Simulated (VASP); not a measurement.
# Find the fault: ZrO₂, surface energy

ZrO₂, slab, 18 atoms in the cell. LDA; PAW potentials Zr_sv, O (LDA set).

The program warns: no field-free region found.

The input:

INCAR.step1:
```
SYSTEM = ZrO2
PREC = Low
ENCUT = 525
EDIFF = 0.01
ISMEAR = 0
SIGMA = 0.05
LREAL = .False.
LASPH = .True.
ALGO = Normal
NELM = 120
LWAVE = .False.
LCHARG = .False.
GGA = CA
KPAR = 4
LVTOT = .True.
```

INCAR.step2, as INCAR.step1 but for:
```
+ LVACPOTAV = .True.
+ LDIPOL = .True.
+ IDIPOL = 3
+ DIPOL = 0.5 0.5 0.5
+ AMIN = 0.01
```

KPOINTS.step1:
```
Automatic mesh
0
Gamma
  6 6 11
  0 0 0
```

KPOINTS.step2:
```
Automatic mesh
0
Gamma
  6 6 1
  0 0 0
```

POSCAR.step1:
```
ZrO2
1.0
    3.5599895752      0.0000000000      0.0000000000
    0.0000000000      3.5599895752      0.0000000000
    0.0000000000      0.0000000000      5.1088686615
Zr O
2 4
Direct
    0.5000000000      0.5000000000      0.5000000000
    0.0000000000      0.0000000000      0.0000000000
    0.5000000000      0.0000000000      0.7915796174
    0.5000000000      0.0000000000      0.2915796174
    0.0000000000      0.5000000000      0.7084203826
    0.0000000000      0.5000000000      0.2084203826
```

POSCAR.step2:
```
ZrO2
1.0
    3.5599895752      0.0000000000      0.0000000000
    0.0000000000      3.5599895752      0.0000000000
    0.0000000000      0.0000000000     26.9017563758
Zr O
6 12
Direct
    0.5000000000      0.5000000000      0.2626145394
    0.0000000000      0.0000000000      0.3575687236
    0.5000000000      0.5000000000      0.4525229079
    0.0000000000      0.0000000000      0.5474770921
    0.5000000000      0.5000000000      0.6424312764
    0.0000000000      0.0000000000      0.7373854606
    0.5000000000      0.0000000000      0.3179879489
    0.5000000000      0.0000000000      0.2230337646
    0.0000000000      0.5000000000      0.3021953143
    0.0000000000      0.5000000000      0.3971494985
    0.5000000000      0.0000000000      0.5078963173
    0.5000000000      0.0000000000      0.4129421331
    0.0000000000      0.5000000000      0.4921036827
    0.0000000000      0.5000000000      0.5870578669
    0.5000000000      0.0000000000      0.6978046857
    0.5000000000      0.0000000000      0.6028505015
    0.0000000000      0.5000000000      0.6820120511
    0.0000000000      0.5000000000      0.7769662354
```

Commands (each step's output is kept before the next begins):
```
cat potpaw_LDA.64/Zr_sv/POTCAR potpaw_LDA.64/O/POTCAR > POTCAR
cp INCAR.step1 INCAR
cp KPOINTS.step1 KPOINTS
cp POSCAR.step1 POSCAR
mpirun -np 4 vasp_std > vasp.out
rm WAVECAR CHG
cp INCAR.step2 INCAR
cp KPOINTS.step2 KPOINTS
cp POSCAR.step2 POSCAR
mpirun -np 4 vasp_std > vasp.out
```

## Answer

Cause: exchange-correlation potential left in LOCPOT and a loose threshold.

Changes that mend it:
```
(step 1)
- PREC = Low
- EDIFF = 0.01
- LVTOT = True
+ PREC = Accurate
+ EDIFF = 1e-06
(step 2)
- PREC = Low
- EDIFF = 0.01
- LVTOT = True
+ PREC = Accurate
+ EDIFF = 1e-07
+ LVHAR = True
```

Cost: 3 timed runs behind this (1 unconverged or failed) lasted 1.8 min to 2.1 h of wall time each, on 4 MPI ranks of Intel Xeon Platinum 8488C (Sapphire Rapids). Of these: LDA relaxation, 2.1 h. The hosts were shared, so the times are rough.
